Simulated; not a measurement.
Nb₂N: do energies and stresses tell the same story?

Theory: DFT PBE, scalar-relativistic, plane waves, PAW.

Plane waves to 420 eV, a k mesh through Γ of 18×18×10 on the computed 3-atom cell and Gaussian smearing (0.10 eV); no spin polarisation.

Relaxed cell: P-3m1, a = 3.142 Å, b = 3.142 Å, c = 4.845 Å, α = 90.00°, β = 90.00°, γ = 120.00°, 3 atoms in the primitive cell. Whether it is the stable form of this composition wasn't checked.

Energies at zero smearing and pressures from the stress tensor, at volumes with shape and atoms relaxed:
```
V (Å³/atom) E − E(first) (meV/atom) P (GPa)
     12.149                     0.00    39.37
     12.563                   -85.38    27.01
     12.977                  -141.31    16.48
     13.392                  -172.12     7.54
     13.806                  -181.60    -0.02
     14.220                  -173.12    -6.36
     14.634                  -149.60   -11.70
     15.186                   -99.00   -17.42
```

Q: Check P = −dE/dV between neighbouring volumes, and get the bulk modulus from the pressures alone.

A: With 1 eV/Å³ = 160.2 GPa:
```tsv
middle V (Å³/atom)	−ΔE/ΔV (GPa)	mean P (GPa)
12.356	33.030	33.187
12.770	21.635	21.746
13.184	11.916	12.010
13.599	3.668	3.759
14.013	-3.280	-3.191
14.427	-9.098	-9.029
14.910	-14.682	-14.559
```

The two differ by 0.16 GPa at most. The mean of two end pressures misses the average over a step by about ΔV² P″/12, up to 0.16 GPa here; with that taken off 0.03 GPa remains, from the smearing term (the stress is the derivative of the free energy), the finite cutoff, the mesh or the relaxation's tolerance. Around V = 13.806 Å³/atom, the two neighbours give B = −V ΔP/ΔV = 13.806 × 13.90 / 0.828 = 231.7 GPa, against B0 = 229.8 GPa from the Birch–Murnaghan fit of the energies.

Spin polarisation was left out, and a magnetic state may lie lower.

Wall-clock times with 3 atoms in the input, where recorded: PBE cell relaxation, 52 s on 2 threads of Arm Neoverse N1; PBE single point, 78 s on one thread of Intel Xeon at 2.7 GHz; PBE fixed-volume relaxation (7 runs), 64 s to 1.7 min each on one thread of Intel Xeon at 2.7 GHz. Launch command of the longest: `dft run input.yaml --threads 1 --pin off --max-ram 2560MiB --backend cpu --events-out ev --progress --plain --runs-dir out`. The times give a sense of scale, and aren't a controlled comparison. The hosts were shared, and the program was a development build.
